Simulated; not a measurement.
**AlRh: compression at zero temperature**

The task here is to estimate one member of a computed series from the others.

Computed with an electronic-structure code (DFT PBE, scalar-relativistic, plane waves, PAW, unless a step's input says otherwise).

1 further run of the same task is left out (set aside as unsound or not needed).

### The system as given

Symmetry: Pm-3m, No. 221, cubic system. The conventional cell has a = 3.001 Å, b = 3.001 Å, c = 3.001 Å, α = 90.00°, β = 90.00°, γ = 90.00°. Al (site symmetry m-3m) is surrounded by 8 Rh at 2.60 Å. Rh (site symmetry m-3m) has 8 Al at 2.60 Å as nearest neighbours.

As a file:

```
CELL_PARAMETERS angstrom
3.00101 0.00000 0.00000
0.00000 3.00101 0.00000
0.00000 0.00000 3.00101
ATOMIC_POSITIONS crystal
Al 0.00000 0.00000 0.00000
Rh 0.50000 0.50000 0.50000
```

It goes back to an entry of the Materials Project, which need not be the stable form.

It is the result of an earlier relaxation at this level (volume 13.51 Å³/atom; gap on the mesh: none (metal)).

Set-up of the first run:

input.yaml

```yaml
crystal:
  lattice:
    - [3.0106380176, 0.0, 0.0]
    - [0.0, 3.0106380176, 0.0]
    - [0.0, 0.0, 3.0106380176]
  atoms:
    - { symbol: Al, position: [0.0, 0.0, 0.0] }
    - { symbol: Rh, position: [0.5, 0.5, 0.5] }
basis:
  ecutwfc: 420
kpoints:
  mp_grid: { grid: [14, 14, 14] }
hamiltonian:
  xc: pbe
scf:
  occupations: { method: gaussian, width: 0.1 }
output:
  forces: true
  stress: true
  eigenvalues: true
relax:
  adjacent_minimum: "off"
  f_tol: 0.008
  max_steps: 50
  cell: { stress_tol: 0.08, p_target: -1.0 }
```

Steps of the session up to this table: Target pressure -1 GPa; Relaxing at 1 GPa; Relaxing at 4 GPa; Relaxing at 12 GPa; Relaxing at 25 GPa; 50 GPa; 90 GPa.

One table of the session follows, with a row left open; its other results are not shown here.

It belongs to the step «Volume, cell and gap against pressure». Lengths are those of the vectors of the cell that was run:

```
P (GPa)  V (Å³/atom)  a (Å)  b (Å)  c (Å)  ΔH (eV/atom)
     -1        13.58  3.006  3.006  3.006        -0.085
      0        13.51  3.001  3.001  3.001         0.000
      1        13.44  2.996  2.996  2.996         0.084
      4        13.25  2.981  2.981  2.981         0.334
     12        12.80  2.947  2.947  2.947         0.984
     25            ?      ?      ?      ?             ?
     50        11.37  2.833  2.833  2.833         3.832
     90        10.44  2.754  2.754  2.754         6.549
```

**Question.** Estimate the row for P (GPa) = 25.

Worked estimate for «V (Å³/atom)». A straight line through the neighbours (12, 12.80) and (50, 11.37) gives 12.80 + (11.37 − 12.80) × (25 − 12) / (50 − 12) = 12.31; a parabola fitted to 4 rows on both sides gives 12.26.

The run gave: V (Å³/atom): 12.21; a (Å): 2.901; b (Å): 2.901; c (Å): 2.901; ΔH (eV/atom): 1.997. In «V (Å³/atom)» the line misses by +0.10 and the parabola by +0.05.

ΔH is E + PV over the energy at zero pressure; a, b and c are the vectors of the computed cell. 

Run times: 8 timed runs behind this (inputs of 2 atoms) needed 1.1 to 11 s of wall time each (median 8.3 s), on 1 to 4 threads of AMD EPYC 9R45 (Zen 5), where recorded. For example: PBE cell relaxation, 1.1 s on 4 threads. Some hosts were shared, so the times are rough. The program was a development build.
